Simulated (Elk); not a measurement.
## KCrO2 (R-3m): Fourier components of the computed spin density

```yaml
crystal:
  lattice:
    - [1.52212, 0.87880, 5.96407]
    - [-1.52212, 0.87880, 5.96407]
    - [0.00000, -1.75760, 5.96407]
  atoms:
    - { symbol: K, position: [0.00000, 0.00000, 0.00000] }
    - { symbol: Cr, position: [0.50000, 0.50000, 0.50000] }
    - { symbol: O, position: [0.22410, 0.22410, 0.22410] }
    - { symbol: O, position: [0.77590, 0.77590, 0.77590] }
```

The geometry is a structure as deposited in COD, held fixed and not relaxed.

Settings: LDA, 11×11×11 k mesh, Fermi–Dirac smearing of 0.05 eV. Elk is version 11.2.3 with local patches, all-electron APW+lo. Site moments are integrated in spheres about the atoms. Seed fields start moments on Cr2↑.

Site moments (μB): K1 0.00, Cr2 2.64, O3 0.01, O4 0.01. Cell moment 3.00 μB.

F_M is the Fourier component of the spin density over the cell (no orbital part, no thermal factor), F_c that of the electron density; indices refer to the reciprocal vectors of the cell shown.

```json
{"h k l": "0 0 0", "equivalent reflections": "1", "sin θ/λ (1/Å)": "0.000", "size of F_M (μB/cell)": "3.000", "size of F_c (e/cell)": "59.00"}
{"h k l": "-1 -1 -1", "equivalent reflections": "2", "sin θ/λ (1/Å)": "0.084", "size of F_M (μB/cell)": "?", "size of F_c (e/cell)": "12.10"}
{"h k l": "-2 -2 -2", "equivalent reflections": "2", "sin θ/λ (1/Å)": "0.168", "size of F_M (μB/cell)": "2.004", "size of F_c (e/cell)": "26.44"}
{"h k l": "1 0 0", "equivalent reflections": "6", "sin θ/λ (1/Å)": "0.192", "size of F_M (μB/cell)": "1.916", "size of F_c (e/cell)": "2.33"}
{"h k l": "-1 -1 0", "equivalent reflections": "6", "sin θ/λ (1/Å)": "0.198", "size of F_M (μB/cell)": "1.850", "size of F_c (e/cell)": "20.61"}
{"h k l": "-1 -2 -1", "equivalent reflections": "6", "sin θ/λ (1/Å)": "0.220", "size of F_M (μB/cell)": "1.620", "size of F_c (e/cell)": "39.17"}
{"h k l": "-2 -2 -1", "equivalent reflections": "6", "sin θ/λ (1/Å)": "0.236", "size of F_M (μB/cell)": "1.552", "size of F_c (e/cell)": "3.42"}
{"h k l": "3 3 3", "equivalent reflections": "2", "sin θ/λ (1/Å)": "0.252", "size of F_M (μB/cell)": "1.380", "size of F_c (e/cell)": "5.67"}
{"h k l": "3 2 2", "equivalent reflections": "6", "sin θ/λ (1/Å)": "0.272", "size of F_M (μB/cell)": "1.141", "size of F_c (e/cell)": "12.16"}
{"h k l": "-2 -3 -3", "equivalent reflections": "6", "sin θ/λ (1/Å)": "0.293", "size of F_M (μB/cell)": "1.139", "size of F_c (e/cell)": "28.41"}
{"h k l": "1 0 -1", "equivalent reflections": "6", "sin θ/λ (1/Å)": "0.328", "size of F_M (μB/cell)": "0.965", "size of F_c (e/cell)": "31.88"}
{"h k l": "-4 -4 -4", "equivalent reflections": "2", "sin θ/λ (1/Å)": "0.335", "size of F_M (μB/cell)": "0.904", "size of F_c (e/cell)": "21.33"}
{"h k l": "3 4 3", "equivalent reflections": "6", "sin θ/λ (1/Å)": "0.338", "size of F_M (μB/cell)": "0.742", "size of F_c (e/cell)": "24.36"}
{"h k l": "0 -2 -1", "equivalent reflections": "12", "sin θ/λ (1/Å)": "0.339", "size of F_M (μB/cell)": "0.863", "size of F_c (e/cell)": "7.01"}
{"h k l": "3 4 4", "equivalent reflections": "6", "sin θ/λ (1/Å)": "0.361", "size of F_M (μB/cell)": "0.745", "size of F_c (e/cell)": "10.00"}
{"h k l": "-3 -2 -1", "equivalent reflections": "12", "sin θ/λ (1/Å)": "0.369", "size of F_M (μB/cell)": "0.662", "size of F_c (e/cell)": "18.87"}
{"h k l": "1 1 -1", "equivalent reflections": "6", "sin θ/λ (1/Å)": "0.380", "size of F_M (μB/cell)": "0.710", "size of F_c (e/cell)": "2.28"}
{"h k l": "0 -2 0", "equivalent reflections": "6", "sin θ/λ (1/Å)": "0.383", "size of F_M (μB/cell)": "0.603", "size of F_c (e/cell)": "16.00"}
{"h k l": "0 2 2", "equivalent reflections": "6", "sin θ/λ (1/Å)": "0.395", "size of F_M (μB/cell)": "0.713", "size of F_c (e/cell)": "26.35"}
{"h k l": "3 1 1", "equivalent reflections": "6", "sin θ/λ (1/Å)": "0.404", "size of F_M (μB/cell)": "0.464", "size of F_c (e/cell)": "1.14"}
{"h k l": "5 4 4", "equivalent reflections": "6", "sin θ/λ (1/Å)": "0.410", "size of F_M (μB/cell)": "0.492", "size of F_c (e/cell)": "1.89"}
{"h k l": "3 2 4", "equivalent reflections": "12", "sin θ/λ (1/Å)": "0.414", "size of F_M (μB/cell)": "0.483", "size of F_c (e/cell)": "2.67"}
{"h k l": "-5 -5 -5", "equivalent reflections": "2", "sin θ/λ (1/Å)": "0.419", "size of F_M (μB/cell)": "0.559", "size of F_c (e/cell)": "6.65"}
{"h k l": "-3 -3 -1", "equivalent reflections": "6", "sin θ/λ (1/Å)": "0.427", "size of F_M (μB/cell)": "0.590", "size of F_c (e/cell)": "8.04"}
{"h k l": "-4 -5 -5", "equivalent reflections": "6", "sin θ/λ (1/Å)": "0.435", "size of F_M (μB/cell)": "0.462", "size of F_c (e/cell)": "23.61"}
{"h k l": "-2 -4 -2", "equivalent reflections": "6", "sin θ/λ (1/Å)": "0.440", "size of F_M (μB/cell)": "0.300", "size of F_c (e/cell)": "21.34"}
{"h k l": "4 3 5", "equivalent reflections": "12", "sin θ/λ (1/Å)": "0.469", "size of F_M (μB/cell)": "0.327", "size of F_c (e/cell)": "17.15"}
{"h k l": "4 2 4", "equivalent reflections": "6", "sin θ/λ (1/Å)": "0.471", "size of F_M (μB/cell)": "0.429", "size of F_c (e/cell)": "19.25"}
{"h k l": "5 6 5", "equivalent reflections": "6", "sin θ/λ (1/Å)": "0.486", "size of F_M (μB/cell)": "0.329", "size of F_c (e/cell)": "14.42"}
{"h k l": "3 3 5", "equivalent reflections": "6", "sin θ/λ (1/Å)": "0.488", "size of F_M (μB/cell)": "0.131", "size of F_c (e/cell)": "7.04"}
{"h k l": "-1 0 2", "equivalent reflections": "12", "sin θ/λ (1/Å)": "0.503", "size of F_M (μB/cell)": "?", "size of F_c (e/cell)": "1.64"}
{"h k l": "6 6 6", "equivalent reflections": "2", "sin θ/λ (1/Å)": "0.503", "size of F_M (μB/cell)": "0.338", "size of F_c (e/cell)": "22.61"}
{"h k l": "-1 -2 1", "equivalent reflections": "12", "sin θ/λ (1/Å)": "0.505", "size of F_M (μB/cell)": "0.339", "size of F_c (e/cell)": "?"}
{"h k l": "5 6 6", "equivalent reflections": "6", "sin θ/λ (1/Å)": "0.512", "size of F_M (μB/cell)": "0.301", "size of F_c (e/cell)": "0.62"}
{"h k l": "-1 -3 0", "equivalent reflections": "12", "sin θ/λ (1/Å)": "0.514", "size of F_M (μB/cell)": "0.247", "size of F_c (e/cell)": "21.42"}
{"h k l": "-3 -2 0", "equivalent reflections": "12", "sin θ/λ (1/Å)": "0.521", "size of F_M (μB/cell)": "0.322", "size of F_c (e/cell)": "1.00"}
```

Q: Fill in "size of F_M (μB/cell)" for the row "-1 0 2".

A: 0.319.

Q: Give the missing entry: row "-1 -2 1", column "size of F_c (e/cell)".

A: 13.69.

Q: Give the missing entry: row "-1 -1 -1", column "size of F_M (μB/cell)".

A: 2.649.

Q: One atom carries nearly all of the moment. What form factor |F_M|/|F_M(000)| does (-1 -2 -1) give?

A: 0.54 at sin θ/λ = 0.220 1/Å.

Elk makes no search for lower states. These are results for the start and cell typed. The real compound can order otherwise, in a larger cell, or not at all, since semilocal functionals without spin fluctuations often overstate magnetism; near a collapse of the moment, mesh and smearing move it by tens of per cent.

Run time: a run of the Elk calculation behind this (4 atoms in its input) took 7.3 min of wall time on 2 threads of Intel Xeon Platinum 8259CL (Skylake/Cascade Lake). Launch command: `OMP_NUM_THREADS=2 elk`. The host was shared, so the time is rough.
